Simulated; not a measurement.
Relaxed bulk Ti2O:

```cif
data_structure
_symmetry_space_group_name_H-M 'P-3m1'
_symmetry_Int_Tables_number 164
_cell_length_a 2.9790
_cell_length_b 2.9790
_cell_length_c 4.8053
_cell_angle_alpha 90.000
_cell_angle_beta 90.000
_cell_angle_gamma 120.000
_cell_volume 36.93
loop_
_atom_site_label
_atom_site_type_symbol
_atom_site_symmetry_multiplicity
_atom_site_Wyckoff_symbol
_atom_site_fract_x
_atom_site_fract_y
_atom_site_fract_z
_atom_site_occupancy
Ti1 Ti 2 d 0.66667 0.33333 0.26617 1
O1 O 1 a 0.00000 0.00000 0.00000 1
```

Miller indices refer to the conventional cell of P-3m1 (No. 164), a = 2.979 Å, b = 2.979 Å, c = 4.805 Å, α = 90.00°, β = 90.00°, γ = 120.00°.

Consider the (101) slab of 5 planes, 9.4 Å thick with 15 Å of vacuum as cut; outer planes Ti2O (top) and Ti2O (bottom), all atoms relaxed.

The calculation used DFT PBE, scalar-relativistic, plane waves, PAW. Settings: cutoff 420 eV, Γ-centred mesh 12×7×1 on the computed 15-atom cell, Gaussian smearing of 0.10 eV; no spin polarisation. A dipole correction removes the field between periodic images along c.

**Question.** Give the surface energy (mean of both faces).

**Answer.** 1.56 J/m².

**Question.** Give the work function.

**Answer.** 3.47 eV.

**Question.** The top two planes lie 2.273 Å apart in the bulk. How does relaxation change this?

**Answer.** The spacing becomes 2.269 Å (-0.2 %), and the top plane rumples by 0.407 Å.

Spin polarisation was left out, and a magnetic state may lie lower.

Wall-clock times, where recorded: PBE cell relaxation (3 atoms), 66 s on one thread; PBE single point (2 runs, 3 to 15 atoms), 13 s to 3 min each on 2 threads; PBE relaxation (15 atoms), 13 min on 2 threads. They ran on Intel Xeon Platinum 8259CL (Skylake/Cascade Lake). Each time covers all that its run computed. The hosts were shared, so the times are rough. The program was a development build.
